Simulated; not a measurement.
The system is Sb2Au.

```
Au Sb
1.0
     0.00000    3.32800    3.32800
     3.32800    0.00000    3.32800
     3.32800    3.32800    0.00000
Au Sb
1 2
Direct
  0.00000 0.00000 0.00000
  0.75000 0.75000 0.75000
  0.25000 0.25000 0.25000
```

Base run:

* Program: an electronic-structure code
* Functional: r2SCAN
* Potentials or basis: built-in PAW
* Cutoff: 500 eV (not typed: the program's choice for these potentials)
* k mesh: 7 × 7 × 7
* Occupations: fermi-dirac, width 0.05 eV
* Spin: no spin polarisation
* Hubbard terms: Au d U = 1 eV

Its results: band gap on the k mesh none (metal or under the smearing width); pressure 8.0 GPa.

**Question.** The run is repeated on the same cell with these changes: hubbard terms from Au d U = 1 eV to Au d U = 8 eV. What comes out?

**Answer.** Band gap on the k mesh none (metal or under the smearing width); pressure 9.8 GPa.

Caveats: U without spin polarisation on a metal has little footing; the PAW data sets come from PBE, with cores solved anew for the run's functional, which leaves a small shift of forces and pressure; the U is typed as a test and isn't derived for this compound; the density of states is complete only up to the lowest level of the last band computed.

Timing: of two timed runs behind this (inputs of 3 atoms), the shorter took 8.2 s of wall time and the longer 8.3 s, on 2 threads of Arm Neoverse V2. Launch command: `dft run input.yaml --threads 2 --pin off --max-ram 5632MiB --backend cpu --events-out ev --progress --plain --runs-dir out`. The hosts were shared, and the program was a development build.
